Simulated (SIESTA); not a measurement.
# AlP under changes of volume

One of the cells (20.246 Å³/atom); the others are scaled copies at fixed shape and fractional positions:

```
P Al
1.0
     0.00000    2.72550    2.72550
     2.72550    0.00000    2.72550
     2.72550    2.72550    0.00000
P Al
1 1
Cartesian
  4.0882 4.0882 4.0882
  0.0000 0.0000 0.0000
```

- Program: SIESTA 5.4.2
- Functional: PBEsol
- Potentials or basis: PseudoDojo 0.4 standard (PBEsol files)
- Basis: DZP (energy shift 0.003 Ry)
- Grid cutoff: 500 Ry
- Energy shift: 0.003 Ry
- k mesh: 8 × 8 × 8
- Occupations: fermi-dirac, width 0.05 eV
- Spin: no spin polarisation

```csv
volume (Å³/atom),energy over the lowest point (meV/atom),pressure (GPa),gap on the mesh (eV)
19.031,40.59,8.5,1.30
19.436,22.31,6.1,1.34
19.841,?,?,?
20.246,2.50,1.9,1.42
20.651,0.00,0.1,1.46
21.056,1.83,-1.5,1.49
21.461,7.60,-3.0,1.52
```

**Question.** What does the run at 19.841 Å³/atom give?

**Answer.** Energy over the lowest point 9.78 meV/atom; pressure 3.9 GPa; gap on the mesh 1.38 eV.

Worked out: A Birch-Murnaghan fit of order 3 (a polynomial in V^(-2/3)) to the other rows has its minimum at 20.68 Å³/atom with B0 = V·E''(V) = 87 GPa and B' = 3.8. It gives 9.78 meV/atom at 19.841 Å³/atom, against the run's 9.78, and -dE/dV = 3.9 GPa, against 3.9. A straight line through the other rows of the gap, of slope 1.86 eV per unit of ln V, gives 1.38 eV, against the run's 1.38.

Energies are extrapolated to zero smearing.

Caveats: the basis of atomic orbitals isn't converged, which shifts pressures, moduli and gaps.

A mesh can miss the band edges.

Timing: 7 timed runs behind this (PBEsol single point; inputs of 2 atoms) took 29 to 36 s of wall time each (median 32 s), on one thread of Arm Neoverse V2. Launch command of the longest: `siesta < AlP.fdf > AlP.out 2>&1`. The hosts were shared with other jobs, which can slow a run.
